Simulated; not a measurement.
## HgTe under strain: Field gradients at the nuclei

The cell is an entry of the Crystallography Open Database (COD), relaxed with PBE at fixed cell and then changed (z compressed by 2 %, ions relaxed).

```xyz
2
Lattice="0.0000 2.9215 2.8631 2.9215 0.0000 2.8631 2.9215 2.9215 0.0000" Properties=species:S:1:pos:R:3 pbc="T T T"
Hg    0.0000    0.0000    0.0000
Te    2.9215    2.9215    2.8631
```

Atom numbers follow the list; atoms alike are taken as one site, whose name carries the number of the first.

Level of theory: DFT, PBE, plane waves and PAW, scalar-relativistic, 420 eV cutoff, Γ-centred 14×14×14 k-points, Fermi–Dirac smearing 0.05 eV.

V_zz is the principal component of the electric field gradient with the largest magnitude, η = (V_xx − V_yy)/V_zz and C_Q = eQV_zz/h.

²⁰¹Hg: I = 3/2, Q = 387.0 mb. Q values from Pyykkö, Mol. Phys. 116, 1328 (2018).

| site | atoms (order as listed) | first shell | V_zz (10²¹ V/m²) | η | C_Q (MHz) |
| --- | --- | --- | --- | --- | --- |
| Hg | 1 | 6 Te at 2.86–2.92 Å | -2.42 | 0.00 | -22.6 |
| Te | 2 | 6 Hg at 2.86–2.92 Å | 4.06 | 0.00 | – |

An axis of threefold or higher order runs through Hg and Te, so V_zz lies along it and η is zero.

Te has no stable isotope with a ground-state quadrupole moment in the table, so no C_Q is given.

With no gap above 0.1 eV, as in a metal, the gradients can converge slowly in k. Spin–orbit coupling is left out, which by the program's warning shifts gradients at and beside heavy atoms such as Hg by some per cent, and by up to a factor of two. At this changed cell the PBE pressure is 13 GPa.

The relaxation (1 step) took 14 s of wall time (14 s of CPU time) and 0.59 GiB at its peak, on 1 thread of Intel Xeon Platinum 8375C CPU @ 2.90GHz (Ice Lake) (x86_64; 16 cores open to the job, memory cap 3.0 GiB, no GPU), a shared host with a load of 0.6 a core.
